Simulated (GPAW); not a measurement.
# SiC (Moissanite 3C) (F-43m) in GPAW: further runs

One crystal, SiC (Moissanite 3C), is run at these levels: PBE; tasks: band structure.

All numbers are computed with GPAW 26.7.0; they aren't measurements. Logs are shortened: lines on timing, memory, paths and dates and some standing lists are left out, and cuts for length are marked. The log counts tension as positive stress, the text compression.

**Measured values to compare with.**

From “Insight into the structural, elastic and electronic properties of a new orthorhombic 6O-SiC polytype”, 2020, pmc:7200658, for a bulk crystal of SiC: band gap 2.4 eV (indirect).

The runs below are set against these values where they give the same quantity.

## (1) The crystal as given

The structure is cubic, space group F-43m (No. 216). Conventional cell: a = 4.358 Å, b = 4.358 Å, c = 4.358 Å, α = 90.00°, β = 90.00°, γ = 90.00°. Around Si (site symmetry -43m) lie 4 C at 1.89 Å. C (site symmetry -43m) has 4 Si at 1.89 Å as nearest neighbours.

## (2) Band structure, PBE

run.py reads:

```python
from ase.dft.bandgap import bandgap
from ase.io import read, write
from ase.units import GPa
from gpaw import GPAW, PW

atoms = read('POSCAR')

calc = GPAW(mode=PW(800),
            xc='PBE',
            kpts={'size': (10, 10, 10), 'gamma': True},
            occupations={'name': 'fermi-dirac', 'width': 0.05},
            nbands=11,
            convergence={'density': 1e-05, 'energy': 1e-05},
            maxiter=150,
            txt='gpaw.txt')
atoms.calc = calc
energy = atoms.get_potential_energy()
forces = atoms.get_forces()
stress = atoms.get_stress()
calc.write('gs.gpw')
write('result.traj', atoms)
print(f'Energy: {energy:.6f} eV')
print('Forces (eV/A):')
print(forces.round(4))
print('Stress (GPa):', (stress / GPa).round(3))
print('Fermi level:', round(calc.get_fermi_level(), 4), 'eV')
print(f'Gap: {bandgap(calc)[0]:.4f} eV, direct: {bandgap(calc, direct=True)[0]:.4f} eV')

path = atoms.cell.bandpath('GXWKGLUWLK,UX', npoints=60, eps=1e-4)
bs_calc = calc.fixed_density(kpts=path, symmetry='off', nbands=19,
                             convergence={'bands': 'CBM+6.0', 'eigenstates': 1e-6}, txt='bands.txt')
bs = bs_calc.band_structure()
bs.write('bs.json')
print(f'Gap on the path: {bandgap(bs_calc)[0]:.4f} eV')
```

POSCAR reads:

```
SiC
1.0
    0.0000000000      2.1790000000      2.1790000000
    2.1790000000      0.0000000000      2.1790000000
    2.1790000000      2.1790000000      0.0000000000
Si C
1 1
Direct
    0.0000000000      0.0000000000      0.0000000000
    0.7500000000      0.7500000000      0.7500000000
```

Potentials or basis: GPAW PAW data sets (gpaw-data 1.2.1), pw.

Started as:

```bash
OMP_NUM_THREADS=1 python run.py
```

gpaw.txt:

```text
__  _  _
 | _ |_)|_||  |
 |__||  | ||/\| - 26.7.0

Input parameters:
  mode=PW(ecut=800.0),
  convergence={'density': 1e-05, 'energy': 1e-05},
  kpts=MonkhorstPack(size=(10, 10, 10), gamma=True),
  maxiter=150,
  nbands=11,
  occupations=Occupations(name='fermi-dirac', width=0.05),
  xc=XC(name='PBE')

Diagonalizing LCAO Hamiltonian
Converting LCAO to pw mode

                 C

       Si

Atoms  # Å, Bohr magnetons
|   | symbol |        x |        y |        z |    initial magnetic moments |
|---|--------|----------|----------|----------|-----------------------------|
| 0 |     Si | 0.000000 | 0.000000 | 0.000000 | ( 0.0000,  0.0000,  0.0000) |
| 1 |      C | 3.268500 | 3.268500 | 3.268500 | ( 0.0000,  0.0000,  0.0000) |

Unit cell  # Å
| periodic |        x |        y |        z |  lengths |    angles |
|----------|----------|----------|----------|----------|-----------|
|      yes | 0.000000 | 2.179000 | 2.179000 | 3.081571 | 60.000000 |
|      yes | 2.179000 | 0.000000 | 2.179000 | 3.081571 | 60.000000 |
|      yes | 2.179000 | 2.179000 | 0.000000 | 3.081571 | 60.000000 |

Number of symmetries: 24
Symmetry operations  # r_c * U_cc + t_c -> r_c
|    | kind |            matrix            |
|----|------|------------------------------|
|  0 |  E   |  1, 0, 0,  0, 1, 0,  0, 0, 1 |
|  1 |  σ   |  1, 0, 0,  0, 0, 1,  0, 1, 0 |
|  2 |  σ   |  1, 0,-1,  0, 1,-1,  0, 0,-1 |
|  3 |  C3  |  1, 0,-1,  0, 0,-1,  0, 1,-1 |
|  4 |  C3  |  1,-1, 0,  0,-1, 1,  0,-1, 0 |
|  5 |  σ   |  1,-1, 0,  0,-1, 0,  0,-1, 1 |
|  6 |  σ   |  0, 1, 0,  1, 0, 0,  0, 0, 1 |
|  7 |  C3  |  0, 1, 0,  0, 0, 1,  1, 0, 0 |
|  8 |  C2  |  0, 1,-1,  1, 0,-1,  0, 0,-1 |
|  9 |  S4  |  0, 1,-1,  0, 0,-1,  1, 0,-1 |
| 10 |  C3  |  0, 0, 1,  1, 0, 0,  0, 1, 0 |
| 11 |  σ   |  0, 0, 1,  0, 1, 0,  1, 0, 0 |
| 12 |  S4  |  0, 0,-1,  1, 0,-1,  0, 1,-1 |
| 13 |  C3  |  0, 0,-1,  0, 1,-1,  1, 0,-1 |
| 14 |  S4  |  0,-1, 1,  1,-1, 0,  0,-1, 0 |
| 15 |  C2  |  0,-1, 1,  0,-1, 0,  1,-1, 0 |
| 16 |  C3  |  0,-1, 0,  1,-1, 0,  0,-1, 1 |
| 17 |  S4  |  0,-1, 0,  0,-1, 1,  1,-1, 0 |
| 18 |  S4  | -1, 1, 0, -1, 0, 1, -1, 0, 0 |
| 19 |  C3  | -1, 1, 0, -1, 0, 0, -1, 0, 1 |
| 20 |  C3  | -1, 0, 1, -1, 1, 0, -1, 0, 0 |
| 21 |  S4  | -1, 0, 1, -1, 0, 0, -1, 1, 0 |
| 22 |  σ   | -1, 0, 0, -1, 1, 0, -1, 0, 1 |
| 23 |  C2  | -1, 0, 0, -1, 0, 1, -1, 1, 0 |

BZ-sampling:
  Number of BZ points: 1000
  Number of IBZ points: 47

  Monkhorst-Pack size: [10, 10, 10]
  Monkhorst-Pack shift: [0.05, 0.05, 0.05]

K-points  # in reciprocal-cell coordinates
|     |                                coordinates |     weight |
|-----|--------------------------------------------|------------|
|   0 | (  0.00000000,   0.00000000,   0.00000000) | 0.00100000 |
|   1 | (  0.10000000,   0.10000000,   0.00000000) | 0.00600000 |
|   2 | (  0.10000000,   0.10000000,   0.10000000) | 0.00800000 |
|   3 | (  0.20000000,   0.10000000,   0.10000000) | 0.01200000 |
|   4 | (  0.20000000,   0.20000000,   0.00000000) | 0.00600000 |
|   5 | (  0.20000000,   0.20000000,   0.10000000) | 0.02400000 |
|   6 | (  0.20000000,   0.20000000,   0.20000000) | 0.00800000 |
|   7 | (  0.30000000,   0.20000000,   0.10000000) | 0.02400000 |
|   8 | (  0.30000000,   0.20000000,   0.20000000) | 0.02400000 |
|   9 | (  0.30000000,   0.30000000,   0.00000000) | 0.00600000 |
| ... |                                            |            |
|  46 | (  0.50000000,   0.50000000,   0.50000000) | 0.00400000 |

Plane wave coefficients: 1090
Cutoff: 800.0 eV

Spin-components: 1 (collinear spins)
Bands:           11
Projectors:      10
Spin-degeneracy: 2
Datatype:        complex128

Parallelization:
  kpt:    1
  domain: 1
  band:   1

Density:
  Valence electrons: 8.0
  Components: 1
  Grid points: [21 21 21]
  Charge: 0.0  # |e|

Potential:
  Grid points: [21 21 21]

species:
  Si:
    name:    Silicon
    Z:       14.0
    valence: 4
    core:    10
    charge:  0.0  # [|e|]
    compensation charges:
      type: gauss
      rc: 0.33  # [Å]
      lmax: 2
    cutoffs:
      filter: 1.86  # [Å]
      core: 2.06  # [Å]
    projectors
    | kind |    occ | energy [eV] | rcut [Å] |
    |------|--------|-------------|----------|
    |   3s |  2.000 |     -10.812 |    1.058 |
    |   3p |  2.000 |      -4.081 |    1.058 |
    |    s |        |      16.399 |    1.058 |
    |    p |        |      23.130 |    1.058 |
    |    d |        |       0.000 |    1.058 |

    Using partial waves for Si as LCAO basis

  C:
    name:    Carbon
    Z:       6.0
    valence: 4
    core:    2
    charge:  0.0  # [|e|]
    compensation charges:
      type: gauss
      rc: 0.20  # [Å]
      lmax: 2
    cutoffs:
      filter: 1.14  # [Å]
      core: 1.14  # [Å]
    projectors
    | kind |    occ | energy [eV] | rcut [Å] |
    |------|--------|-------------|----------|
    |   2s |  2.000 |     -13.751 |    0.635 |
    |   2p |  2.000 |      -5.284 |    0.635 |
    |    s |        |      13.461 |    0.635 |
    |    p |        |      21.927 |    0.635 |
    |    d |        |       0.000 |    0.635 |

    Using partial waves for C as LCAO basis

Reference energy: -8913.972366  # eV

eigensolver:
  PPCG
  Converge bands: occupied
  niter=2

density mixing:
  MSR1-Mixer
  Pratt-step length: 0.05
  Maximum mixing coefficient: 0.75
  Old densities: 10
  SVD Regularization: 0.005
  Good broyden scale: 1.0
  Trust region scale: 1.0
  Backstep threshold: 4.0
  History deletion threshold: 6.0
  Fourier metric: weight=20.0, sigma=0.015

occupation numbers:
  Fermi-Dirac:
    width: 0.0500  # eV

poisson solver:
  ecut: 6400.0  # eV

xc functional:
  name: PBE with 2 nearest neighbor stencil

convergence criteria:
- Maximum integral of absolute [dens]ity change: 1e-05 electrons / valence electron
- Maximum [total energy] change in last 3 cyles: 1e-05 eV / valence electron
- Maximum integral of absolute [eigenst]ate change: 4e-08 eV^2 / valence electron
maximum number of iterations: 150

SCF iterations
|iter     | |      energy | eigst |  dens |
|---------|-|-------------|-------|-------|
|iter:   1| |  -16.600380 | -0.14 |       |
|iter:   2| |  -16.224166 | -2.40 | -0.56 |
|iter:   3| |  -14.971365 | -0.86 | -0.61 |
|iter:   4| |  -14.976867 | -2.91 | -1.32 |
|iter:   5| |  -14.980123 | -3.44 | -1.68 |
|iter:   6| |  -14.980190 | -5.39 | -2.69 |
|iter:   7| |  -14.980196c| -6.57 | -3.26 |
|iter:   8| |  -14.980196c| -8.21c| -4.13 |
|iter:   9| |  -14.980196c| -8.47c| -5.07c|

Converged in 9 steps
Energy contributions relative to reference atoms: (reference = -8913.972366)

Energy contributions:
  Kinetic:          16.218554
  Coulomb:         -13.664417
  Zero:             -0.014558
  External:          0.000000
  Xc:              -17.519776
  Entropy:          -0.000000
  Spinorbit:         0.000000
  ----------------------------
  Free energy:     -14.980196
  Extrapolated:    -14.980196

dipole moment: (-8.058132, -8.058132, -8.058132)  # |e|*Ang

Fermi level: 8.943
Eigenvalues  # (at kpt = [0.000, 0.000, 0.000])
| band index |      eig [eV] | occ [0-2] |
|------------|---------------|-----------|
|          0 |        -7.165 |     2.000 |
|          1 |         8.249 |     2.000 |
|          2 |         8.249 |     2.000 |
|          3 |         8.249 |     2.000 |
|          4 |        14.507 |     0.000 |
|          5 |        15.550 |     0.000 |
|          6 |        15.550 |     0.000 |
|          7 |        15.550 |     0.000 |
|          8 |        22.761 |     0.000 |
|          9 |        22.762 |     0.000 |
|         10 |        24.741 |     0.000 |

Gap: 1.349 eV
Transition (v -> c):
  (s=0, k=0, n=3, [0.00, 0.00, 0.00]) -> (s=0, k=41, n=4, [0.50, 0.50, 0.00])
Direct/indirect transitions are different
Direct gap: 4.542 eV
Transition at: (s=0, k=41, n=3, [0.50, 0.50, 0.00])

Forces  # eV/Ang
|       x |        y |        z |
|---------|----------|----------|
| 0.00000 | -0.00000 |  0.00000 |  # Si   0
| 0.00000 |  0.00000 | -0.00000 |  # C    1

Stress tensor  # eV/Ang^3
|         x |         y |         z |
|-----------|-----------|-----------|
| -0.028154 |  0.000000 |  0.000000 |
|  0.000000 | -0.028154 | -0.000000 |
|  0.000000 | -0.000000 | -0.028154 |

# Writing to gs.gpw (mode='')
```

Wall time 18 s (1 thread of Intel Xeon Platinum 8488C (Sapphire Rapids), shared host); peak memory 0.19 GiB.

Results:

- Free energy: -14.9802 eV
- Pressure: 4.5 GPa
- Band gap on the k mesh: 1.35 eV, indirect (least direct gap 4.54 eV)
- Band gap along the path: 1.35 eV, indirect (least direct gap 4.54 eV)

Levels at the corners of the path, in eV from the valence-band top:
```csv
point,band 2,band 3,band 4,band 5,band 6,band 7
Γ,0.00,0.00,0.00,6.26,7.30,7.30
X,-7.80,-3.19,-3.19,1.35,4.31,14.03
W,-7.02,-5.00,-4.70,5.21,9.44,9.46
K,-7.28,-5.55,-2.60,3.10,7.77,11.85
Γ,0.00,0.00,0.00,6.26,7.30,7.30
L,-8.55,-1.05,-1.05,5.43,7.22,7.22
U,-7.28,-5.55,-2.60,3.10,7.77,11.85
W,-7.02,-5.00,-4.70,5.21,9.44,9.46
L,-8.55,-1.05,-1.05,5.43,7.22,7.22
K,-7.28,-5.55,-2.60,3.10,7.77,11.85
U,-7.28,-5.55,-2.60,3.10,7.77,11.85
X,-7.80,-3.19,-3.19,1.35,4.31,14.03
```

(Part 1 of 2 ends here.)
